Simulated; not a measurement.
Exact exchange in BaN₂: computed gaps and pressures at one geometry

```cif
data_structure
_symmetry_space_group_name_H-M 'P 1'
_symmetry_Int_Tables_number 1
_cell_length_a 4.1844
_cell_length_b 4.1844
_cell_length_c 7.2923
_cell_angle_alpha 102.520
_cell_angle_beta 102.520
_cell_angle_gamma 63.336
_cell_volume 110.34
loop_
_atom_site_label
_atom_site_type_symbol
_atom_site_fract_x
_atom_site_fract_y
_atom_site_fract_z
_atom_site_occupancy
Ba1 Ba 0.79335 0.20665 0.25000 1
Ba2 Ba 0.20665 0.79335 0.75000 1
N1 N 0.15095 0.44415 0.04605 1
N2 N 0.55585 0.84905 0.45395 1
N3 N 0.84905 0.55585 0.95395 1
N4 N 0.44415 0.15095 0.54605 1
```

All runs: unnamed code, plane waves and PAW, scalar-relativistic (no spin–orbit coupling), 6×6×4 k-mesh, Gaussian smearing of 0.05 eV, no spin polarisation. Semilocal reference PBE: gap zero (metallic on this mesh), pressure 1.2 GPa. The hybrids carry no U.

Problem. What gap and pressure does HSE06-type hybrid with an exact-exchange fraction of 0.15 and a screening parameter of 0.3 Å⁻¹ give at this geometry?

Solution. Gap zero (metallic on this mesh), pressure -0.4 GPa.

Problem. And the other functionals?

Solution. 
```json
{"functional": "PBE0-type hybrid with an exact-exchange fraction of 0.1", "gap": "zero (metallic on this mesh)", "pressure (GPa)": "0.0", "cutoff (eV)": "420", "core-seconds": "370"}
{"functional": "HSE06-type hybrid with an exact-exchange fraction of 0.1", "gap": "zero (metallic on this mesh)", "pressure (GPa)": "0.1", "cutoff (eV)": "420", "core-seconds": "360"}
{"functional": "HSE06-type hybrid with an exact-exchange fraction of 0.15 and a screening parameter of 0.3 Å⁻¹", "gap": "zero (metallic on this mesh)", "pressure (GPa)": "-0.4", "cutoff (eV)": "420", "core-seconds": "350"}
{"functional": "HSE06-type hybrid with an exact-exchange fraction of 0.15", "gap": "zero (metallic on this mesh)", "pressure (GPa)": "-0.5", "cutoff (eV)": "420", "core-seconds": "340"}
```

On shared hosts the hybrid runs at the reference's cutoff took roughly 29 to 32 times the core time of the semilocal one on the same mesh, with some more bands.

Caveats: core times come from shared hosts and scatter; exact exchange suits metals badly: it thins the states at the Fermi level; filled bands differ between k-points; gaps are read on a coarse mesh; stress loosely converged; the mesh of this hybrid run is coarse for a metal.

Hardware used for the timed runs behind this: 4 threads of Arm Neoverse V1. The machines were shared with other jobs. The program was a development build.
